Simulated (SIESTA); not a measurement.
NiO2:

```
Ni O
1.0
     2.91215    0.00000    0.00000
    -1.45608    2.52200    0.00000
     0.00000    0.00000   10.55527
Ni O
2 4
Cartesian
  0.0000 0.0000 5.2776
  0.0000 0.0000 0.0000
  0.0000 1.6813 6.2179
  0.0000 1.6813 9.6150
  1.4561 0.8407 4.3374
  1.4561 0.8407 0.9403
```

The cell comes from a database or a generator and needn't be the stable form of this composition.

Base run:

```yaml
Program: SIESTA 5.4.2
Functional: PBE
Potentials_or_basis: PseudoDojo 0.4 standard (PBE files)
Basis: DZP (energy shift 0.003 Ry; two zetas on semicore shells)
Grid_cutoff: 800 Ry
Energy_shift: 0.003 Ry
k_mesh: 10 × 10 × 3
Occupations: fermi-dirac, width 0.05 eV
Spin: collinear spin, ferromagnetic start
Starting_moments: "[1.0, 1.0, 0.0, 0.0, 0.0, 0.0] μB"
```

Its results: band gap on the k mesh 0.88 eV, indirect (least direct gap 1.18 eV); pressure -8.1 GPa; net moment 0.00 μB per cell; largest force 0.302 eV/Å.

Question: The run is repeated on the same cell with these changes: functional from PBE to PBEsol; potentials or basis from PseudoDojo 0.4 standard (PBE files) to PseudoDojo 0.4 standard (PBEsol files). What comes out?

Answer: Band gap on the k mesh 0.84 eV, indirect (least direct gap 1.13 eV); pressure -13.7 GPa; net moment 0.00 μB per cell; largest force 0.742 eV/Å.

Caveats: short orbitals over semicore shells can move pressures by several GPa; the basis of atomic orbitals isn't converged, which shifts pressures, moduli and gaps; an odd mesh through Γ misses points on the zone boundary, where band edges often lie (some runs).

Wall-clock times with 6 atoms in the input: PBEsol band structure, 2.5 min on one thread of AMD EPYC 7R43 (Zen 3); PBE single point, 2.7 min on one thread of Intel Xeon Platinum 8488C (Sapphire Rapids). Launch command: `siesta NiO2.fdf > NiO2.out 2>&1`. The times give a sense of scale, and aren't a controlled comparison. The hosts were shared with other jobs, which can slow a run.
